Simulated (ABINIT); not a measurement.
# SiC (Moissanite 3C) (F-43m) in ABINIT: a series of runs

The runs below take SiC (Moissanite 3C) through single point, with revPBE, PW91.

All numbers are computed with ABINIT 10.8.3 (patched build); they aren't measurements. Logs are shortened: lines on timing, memory, paths and dates and some standing lists are left out, and cuts for length are marked. The log counts tension as positive stress, the text compression.

**Experimental background.**

From “Insight into the structural, elastic and electronic properties of a new orthorhombic 6O-SiC polytype”, 2020, pmc:7200658, for a bulk crystal of SiC: band gap 2.4 eV (indirect).

How close the calculation comes is told below.

## (1) The structure

The structure is cubic, space group F-43m (No. 216). Conventional cell: a = 4.358 Å, b = 4.358 Å, c = 4.358 Å, α = 90.00°, β = 90.00°, γ = 90.00°. Around Si (site symmetry -43m) lie 4 C at 1.89 Å. Around C (site symmetry -43m) lie 4 Si at 1.89 Å.

## (2) Single point, revPBE

The input, run.abi:

```
# Pseudopotentials
pp_dirpath "./"
pseudos "Si.GGA_PBE-JTH.xml, C.GGA_PBE-JTH.xml"

# Structure
acell 3.0815713524 3.0815713524 3.0815713524 Angstrom
rprim
     0.0000000000     0.7071067812     0.7071067812
     0.7071067812     0.0000000000     0.7071067812
     0.7071067812     0.7071067812     0.0000000000
ntypat 2
znucl 14 6
natom 2
typat 1 2
xred
     0.0000000000     0.0000000000     0.0000000000
     0.7500000000     0.7500000000     0.7500000000

# Plane-wave basis
ecut 625.861884 eV
pawecutdg 45.0
pawxcdev 0

# k points
kptopt 1
ngkpt 10 10 10
nshiftk 1
shiftk 0.0 0.0 0.0

# Exchange and correlation
ixc 14

# Bands and occupations
nband 8
occopt 3
tsmear 0.05 eV

# SCF cycle
nstep 100
tolvrs 1.0e-9

# Output
iomode 3
prtwf 0
prtden 0
prteig 0
prtebands 0
enunit 2
```

Potentials or basis: JTH PAW PBE v2.0.

Launch:

```sh
abinit run.abi > log 2>&1
```

run.abo:

```text
.Version 10.8.3 of ABINIT
 Symmetries : space group F-4 3 m (#216); Bravais cF (face-center cubic)
================================================================================
 Values of the parameters that define the memory need of the present run
     intxc =       0    ionmov =       0      iscf =      17    lmnmax =       8
     lnmax =       4     mgfft =      27  mpssoang =       2    mqgrid =    3001
     natom =       2  nloc_mem =       2    nspden =       1   nspinor =       1
    nsppol =       1      nsym =      24    n1xccc =       1    ntypat =       2
    occopt =       3   xclevel =       2
       mpw =         748          nfft =       19683          nkpt =          47
 PAW method is used; the additional fine FFT grid is defined by:
   mgfftf=        36    nfftf =     46656
================================================================================
================================================================================

--------------------------------------------------------------------------------
------------- Echo of variables that govern the present computation ------------
--------------------------------------------------------------------------------
 -outvars: echo values of preprocessed input variables --------
            acell      5.8233258935E+00  5.8233258935E+00  5.8233258935E+00 Bohr
              amu      2.80855000E+01  1.20110000E+01
             ecut      2.30000000E+01 Hartree
           enunit           2
              ixc          14
         kptrlatt       10    0    0      0   10    0      0    0   10
          kptrlen      5.82332589E+01
            natom           2
            nband           8
            ngfft          27      27      27
          ngfftdg          36      36      36
             nkpt          47
            nstep         100
             nsym          24
           ntypat           2
           occopt           3
        pawecutdg      4.50000000E+01 Hartree
         pawxcdev           0
           prtden           0
        prtebands           0
           prteig           0
            prtwf           0
            rprim      0.0000000000E+00  7.0710678120E-01  7.0710678120E-01
                       7.0710678120E-01  0.0000000000E+00  7.0710678120E-01
                       7.0710678120E-01  7.0710678120E-01  0.0000000000E+00
          spgroup         216
           tolvrs      1.00000000E-09
           tsmear      1.83746611E-03 Hartree
            typat      1  2
           useylm           1
           xangst      0.0000000000E+00  0.0000000000E+00  0.0000000000E+00
                       3.2685000001E+00  3.2685000001E+00  3.2685000001E+00
            xcart      0.0000000000E+00  0.0000000000E+00  0.0000000000E+00
                       6.1765698426E+00  6.1765698426E+00  6.1765698426E+00
             xred      0.0000000000E+00  0.0000000000E+00  0.0000000000E+00
                       7.5000000000E-01  7.5000000000E-01  7.5000000000E-01
            znucl       14.00000    6.00000

================================================================================

 chkinp: Checking input parameters for consistency.

================================================================================
== DATASET  1 ==================================================================

--- !DatasetInfo
iteration_state: {dtset: 1, }
dimensions: {natom: 2, nkpt: 47, mband: 8, nsppol: 1, nspinor: 1, nspden: 1, mpw: 748, }
cutoff_energies: {ecut:  23.0, pawecutdg:  45.0, }
electrons: {nelect:   8.00000000E+00, charge:   0.00000000E+00, occopt:   3.00000000E+00, tsmear:   1.83746611E-03, }
meta: {optdriver: 0, ionmov: 0, optcell: 0, iscf: 17, paral_kgb: 0, }
...

 Exchange-correlation functional for the present dataset will be:
  GGA: revPBE functional - ixc=14
  Zhang and Yang, PRL 80, 890 (1998)

 Real(R)+Recip(G) space primitive vectors, cartesian coordinates (Bohr,Bohr^-1):
 R(1)=  0.0000000  4.1177132  4.1177132  G(1)= -0.1214266  0.1214266  0.1214266
 R(2)=  4.1177132  0.0000000  4.1177132  G(2)=  0.1214266 -0.1214266  0.1214266
 R(3)=  4.1177132  4.1177132  0.0000000  G(3)=  0.1214266  0.1214266 -0.1214266
 Unit cell volume ucvol=  1.3963629E+02 bohr^3
 Angles (23,13,12)=  6.00000000E+01  6.00000000E+01  6.00000000E+01 degrees

 Coarse grid specifications (used for wave-functions):

 getcut: wavevector=  0.0000  0.0000  0.0000  ngfft=  27  27  27
         ecut(hartree)=     23.000   => boxcut(ratio)=   2.07117

 Fine grid specifications (used for densities):

 getcut: wavevector=  0.0000  0.0000  0.0000  ngfft=  36  36  36
         ecut(hartree)=     45.000   => boxcut(ratio)=   2.04720

--- Pseudopotential description ------------------------------------------------
- pspini: atom type   1  psp file is ./Si.GGA_PBE-JTH.xml
 Pseudopotential format is: paw10
 basis_size (lnmax)=  4 (lmn_size=  8), orbitals=   0   0   1   1
 Spheres core radius: rc_sph= 1.90944987
 Shapefunction is BESSEL type: shapef(r,l)=aa(1,l)*jl(q(1,l)*r)+aa(2,l)*jl(q(2,l)*r)
 Radius for shape functions =  1.60149249
 Compensation charge density is not taken into account in XC energy/potential

- pspini: atom type   2  psp file is ./C.GGA_PBE-JTH.xml
 Pseudopotential format is: paw10
 basis_size (lnmax)=  4 (lmn_size=  8), orbitals=   0   0   1   1
 Spheres core radius: rc_sph= 1.50736703
 Shapefunction is SIN type: shapef(r)=[sin(pi*r/rshp)/(pi*r/rshp)]**2
 Radius for shape functions =  1.30052589
 Compensation charge density is not taken into account in XC energy/potential

   7.28524040E+01                                ecore*ucvol(ha*bohr**3)
--------------------------------------------------------------------------------

[... 7 lines left out ...]

     iter   Etot(hartree)      deltaE(h)  residm     nres2
 ETOT  1  -9.7459099299403    -9.746E+00 4.463E-01 2.362E+01
 ETOT  2  -9.7130912149457     3.282E-02 4.804E-02 2.656E+00
 ETOT  3  -9.7109382595849     2.153E-03 1.070E-02 4.097E-01
 ETOT  4  -9.7110842595116    -1.460E-04 8.366E-04 5.141E-03
 ETOT  5  -9.7110868523807    -2.593E-06 2.993E-04 6.271E-04
 ETOT  6  -9.7110935945389    -6.742E-06 2.274E-04 3.692E-05
 ETOT  7  -9.7110937820171    -1.875E-07 8.023E-05 1.356E-06
 ETOT  8  -9.7110938113027    -2.929E-08 5.971E-05 1.769E-07
 ETOT  9  -9.7110938150457    -3.743E-09 2.070E-05 3.015E-08
 ETOT 10  -9.7110938160693    -1.024E-09 1.525E-05 2.065E-09
 ETOT 11  -9.7110938163093    -2.400E-10 5.478E-06 5.280E-10

 At SCF step   11       nres2   =  5.28E-10 < tolvrs=  1.00E-09 =>converged.

 Cartesian components of stress tensor (hartree/bohr^3)
  sigma(1 1)= -1.72221745E-04  sigma(3 2)=  0.00000000E+00
  sigma(2 2)= -1.72221745E-04  sigma(3 1)=  0.00000000E+00
  sigma(3 3)= -1.72221745E-04  sigma(2 1)=  0.00000000E+00

--- !ResultsGS
iteration_state: {dtset: 1, }
comment   : Summary of ground state results
lattice_vectors:
- [  0.0000000,   4.1177132,   4.1177132, ]
- [  4.1177132,   0.0000000,   4.1177132, ]
- [  4.1177132,   4.1177132,   0.0000000, ]
lattice_lengths: [   5.82333,    5.82333,    5.82333, ]
lattice_angles: [ 60.000,  60.000,  60.000, ] # degrees, (23, 13, 12)
lattice_volume:   1.3963629E+02
convergence: {deltae: -2.400E-10, res2:  5.280E-10, residm:  5.478E-06, diffor: null, }
etotal    :  -9.71109382E+00
entropy   :   0.00000000E+00
fermie    :   3.13168036E-01
cartesian_stress_tensor: # hartree/bohr^3
- [ -1.72221745E-04,   0.00000000E+00,   0.00000000E+00, ]
- [  0.00000000E+00,  -1.72221745E-04,   0.00000000E+00, ]
- [  0.00000000E+00,   0.00000000E+00,  -1.72221745E-04, ]
pressure_GPa:   5.0669E+00
xred      :
- [  0.0000E+00,   0.0000E+00,   0.0000E+00, Si]
- [  7.5000E-01,   7.5000E-01,   7.5000E-01,  C]
cartesian_forces: # hartree/bohr
- [ -0.00000000E+00,  -0.00000000E+00,  -0.00000000E+00, ]
- [ -0.00000000E+00,  -0.00000000E+00,  -0.00000000E+00, ]
force_length_stats: {min:   0.00000000E+00, max:   0.00000000E+00, mean:   0.00000000E+00, }
...

 Integrated electronic density in atomic spheres:
 ------------------------------------------------
 Atom  Sphere_radius  Integrated_density
    1        1.90945          1.68600436
    2        1.50737          2.56212879

================================================================================

 ----iterations are completed or convergence reached----

 Mean square residual over all n,k,spin=   30.839E-09; max=  54.783E-07
 reduced coordinates (array xred) for    2 atoms
       0.000000000000      0.000000000000      0.000000000000
       0.750000000000      0.750000000000      0.750000000000
 rms dE/dt=  0.0000E+00; max dE/dt=  0.0000E+00; dE/dt below (all hartree)
    1       0.000000000000      0.000000000000      0.000000000000
    2       0.000000000000      0.000000000000      0.000000000000

 cartesian coordinates (angstrom) at end:
    1      0.00000000000000     0.00000000000000     0.00000000000000
    2      3.26850000005054     3.26850000005054     3.26850000005054

 cartesian forces (hartree/bohr) at end:
    1     -0.00000000000000    -0.00000000000000    -0.00000000000000
    2     -0.00000000000000    -0.00000000000000    -0.00000000000000
 frms,max,avg= 0.0000000E+00 0.0000000E+00   0.000E+00  0.000E+00  0.000E+00 h/b

 cartesian forces (eV/Angstrom) at end:
    1     -0.00000000000000    -0.00000000000000    -0.00000000000000
    2     -0.00000000000000    -0.00000000000000    -0.00000000000000
 frms,max,avg= 0.0000000E+00 0.0000000E+00   0.000E+00  0.000E+00  0.000E+00 e/A
 length scales=  5.823325893479  5.823325893479  5.823325893479 bohr
              =  3.081571352400  3.081571352400  3.081571352400 angstroms
 Fermi (or HOMO) energy (hartree) =   0.31317   Average Vxc (hartree)=  -0.41845
 Eigenvalues (hartree) for nkpt=  47  k points:
 kpt#   1, nband=  8, wtk=  0.00100, kpt=  0.0000  0.0000  0.0000 (reduced coord)
  -0.28037    0.28733    0.28733    0.28733    0.51482    0.55574    0.55574    0.55574
      occupation numbers for kpt#   1
   2.00000    2.00000    2.00000    2.00000    0.00000    0.00000    0.00000    0.00000
 prteigrs : prtvol=0 or 1, do not print more k-points.

 Fermi (or HOMO) energy (eV) =   8.52174   Average Vxc (eV)= -11.38662
 Eigenvalues (   eV  ) for nkpt=  47  k points:
 kpt#   1, nband=  8, wtk=  0.00100, kpt=  0.0000  0.0000  0.0000 (reduced coord)
  -7.62917    7.81853    7.81853    7.81853   14.00897   15.12253   15.12253   15.12253
 prteigrs : prtvol=0 or 1, do not print more k-points.

--- !EnergyTerms
iteration_state     : {dtset: 1, }
comment             : Components of total free energy in Hartree
kinetic             :  5.07667305284080E+00
hartree             :  1.17265536883768E+00
xc                  : -4.61720244418802E+00
Ewald energy        : -1.04656108773520E+01
psp_core            :  5.21729746777271E-01
local_psp           : -4.01136608213505E+00
PAW spherical_terms :  2.61203194439830E+00
internal            : -9.71108929082106E+00
'-kT*entropy'       : -5.51823477478276E-10
total_energy        : -9.71108929137288E+00
total_energy_eV     : -2.64252201576757E+02
...

--- !EnergyTermsDC
iteration_state     : {dtset: 1, }
comment             : '"Double-counting" decomposition of free energy'
band_energy         :  5.58019730945963E-01
Ewald energy        : -1.04656108773520E+01
psp_core            :  5.21729746777271E-01
xc_dc               : -1.77139110716742E+00
PAW spherical_terms :  1.44615869103878E+00
internal            : -9.71109381575746E+00
'-kT*entropy'       : -5.51823477478276E-10
total_energy_dc     : -9.71109381630928E+00
total_energy_dc_eV  : -2.64252324706549E+02
...

--- !EnergyTermsWithPAWCore
iteration_state     : {dtset: 1, }
comment             : 'Components of total free energy, including PAW core contributions'
Total energy        : -3.28269544469546E+02
Total energy DC     : -3.28269548994483E+02
Total energy (eV)   : -8.93266936735306E+03
Total energy DC (eV): -8.93266949048285E+03
...

 Cartesian components of stress tensor (hartree/bohr^3)
  sigma(1 1)= -1.72221745E-04  sigma(3 2)=  0.00000000E+00
  sigma(2 2)= -1.72221745E-04  sigma(3 1)=  0.00000000E+00
  sigma(3 3)= -1.72221745E-04  sigma(2 1)=  0.00000000E+00

-Cartesian components of stress tensor (GPa)         [Pressure=  5.0669E+00 GPa]
- sigma(1 1)= -5.06693867E+00  sigma(3 2)=  0.00000000E+00
- sigma(2 2)= -5.06693867E+00  sigma(3 1)=  0.00000000E+00
- sigma(3 3)= -5.06693867E+00  sigma(2 1)=  0.00000000E+00

== END DATASET(S) ==============================================================
================================================================================

 -outvars: echo values of variables after computation  --------
            acell      5.8233258935E+00  5.8233258935E+00  5.8233258935E+00 Bohr
           etotal     -9.7110938163E+00
            fcart     -0.0000000000E+00 -0.0000000000E+00 -0.0000000000E+00
                      -0.0000000000E+00 -0.0000000000E+00 -0.0000000000E+00
            rprim      0.0000000000E+00  7.0710678120E-01  7.0710678120E-01
                       7.0710678120E-01  0.0000000000E+00  7.0710678120E-01
                       7.0710678120E-01  7.0710678120E-01  0.0000000000E+00
           strten     -1.7222174484E-04 -1.7222174484E-04 -1.7222174484E-04
                       0.0000000000E+00  0.0000000000E+00  0.0000000000E+00
           xangst      0.0000000000E+00  0.0000000000E+00  0.0000000000E+00
                       3.2685000001E+00  3.2685000001E+00  3.2685000001E+00
             xred      0.0000000000E+00  0.0000000000E+00  0.0000000000E+00
                       7.5000000000E-01  7.5000000000E-01  7.5000000000E-01
 Calculation completed.
```

Run time: 9 s. Hardware: 1 thread of Arm Neoverse V2, shared host; peak memory 0.09 GiB.

What came out:

```
Free energy                                           : -264.2523 eV
Pressure                                              : 5.1 GPa
Band gap on the k mesh                                : 1.37 eV, indirect (least direct gap 4.58 eV)
Valence electrons inside the program's atomic spheres : Si 1.69; C 2.56
```

Caveat: the PAW data sets were made with another functional, which shifts forces and pressure a little.

## (3) Single point, PW91

run.abi, as its differences from that of step 2:

```diff
@@ -30,3 +30,3 @@
 # Exchange and correlation
-ixc 14
+ixc -109134
```

Potentials or basis: JTH PAW PBE v2.0.

Launch:

```sh
abinit run.abi > log 2>&1
```

run.abo:

```text
.Version 10.8.3 of ABINIT
 Symmetries : space group F-4 3 m (#216); Bravais cF (face-center cubic)
================================================================================
 Values of the parameters that define the memory need of the present run
     intxc =       0    ionmov =       0      iscf =      17    lmnmax =       8
     lnmax =       4     mgfft =      27  mpssoang =       2    mqgrid =    3001
     natom =       2  nloc_mem =       2    nspden =       1   nspinor =       1
    nsppol =       1      nsym =      24    n1xccc =       1    ntypat =       2
    occopt =       3   xclevel =       2
       mpw =         748          nfft =       19683          nkpt =          47
 PAW method is used; the additional fine FFT grid is defined by:
   mgfftf=        36    nfftf =     46656
================================================================================
================================================================================

--------------------------------------------------------------------------------
[... 241 lines left out ...]
- sigma(1 1)= -2.53473073E+00  sigma(3 2)=  0.00000000E+00
- sigma(2 2)= -2.53473073E+00  sigma(3 1)=  0.00000000E+00
- sigma(3 3)= -2.53473073E+00  sigma(2 1)=  0.00000000E+00

== END DATASET(S) ==============================================================
================================================================================

 -outvars: echo values of variables after computation  --------
            acell      5.8233258935E+00  5.8233258935E+00  5.8233258935E+00 Bohr
           etotal     -9.7708571073E+00
            fcart     -0.0000000000E+00 -0.0000000000E+00 -0.0000000000E+00
                      -0.0000000000E+00 -0.0000000000E+00 -0.0000000000E+00
            rprim      0.0000000000E+00  7.0710678120E-01  7.0710678120E-01
                       7.0710678120E-01  0.0000000000E+00  7.0710678120E-01
                       7.0710678120E-01  7.0710678120E-01  0.0000000000E+00
           strten     -8.6153746495E-05 -8.6153746495E-05 -8.6153746495E-05
                       0.0000000000E+00  0.0000000000E+00  0.0000000000E+00
           xangst      0.0000000000E+00  0.0000000000E+00  0.0000000000E+00
                       3.2685000001E+00  3.2685000001E+00  3.2685000001E+00
             xred      0.0000000000E+00  0.0000000000E+00  0.0000000000E+00
                       7.5000000000E-01  7.5000000000E-01  7.5000000000E-01
 Calculation completed.
```

Run time: 12 s. Hardware: 1 thread of Arm Neoverse V2, shared host; peak memory 0.09 GiB.

Results:

* Free energy: -265.8786 eV
* Pressure: 2.5 GPa
* Band gap on the k mesh: 1.40 eV, indirect (least direct gap 4.61 eV)
* Valence electrons inside the program's atomic spheres: Si 1.69; C 2.57

Levels at points of the mesh, in eV from the valence-band top:
| k point | band 1 | band 2 | band 3 | band 4 | band 5 | band 6 | band 7 | band 8 |
| --- | --- | --- | --- | --- | --- | --- | --- | --- |
| (0.00, 0.00, 0.00) | -15.41 | 0.00 | 0.00 | 0.00 | 6.19 | 7.28 | 7.28 | 7.28 |
| (0.50, 0.00, 0.00) | -11.85 | -8.54 | -1.07 | -1.07 | 5.43 | 7.27 | 7.27 | 10.07 |
| (0.50, 0.50, 0.00) | -10.40 | -7.81 | -3.20 | -3.20 | 1.40 | 4.35 | 14.08 | 14.08 |

Caveat: the PAW data sets were made with another functional, which shifts forces and pressure a little.

## (4) How close it comes

Step 2. Against the measured gap of SiC, 2.4 eV (indirect; quoted in “Insight into the structural, elastic and electronic properties of a new orthorhombic 6O-SiC polytype”, 2020, pmc:7200658), the calculated 1.37 eV is off by -1.03 eV. The value is that of revPBE on a finite k mesh, which can miss the band edges, without temperature or zero-point motion. Semilocal functionals fall short of measured gaps as a rule.

Step 3. A measured gap of SiC is 2.4 eV (indirect; quoted in “Insight into the structural, elastic and electronic properties of a new orthorhombic 6O-SiC polytype”, 2020, pmc:7200658); the calculated 1.40 eV misses it by -1.00 eV. The value is that of PW91 on a finite k mesh, which can miss the band edges, without temperature or zero-point motion. Semilocal functionals fall short of measured gaps as a rule.
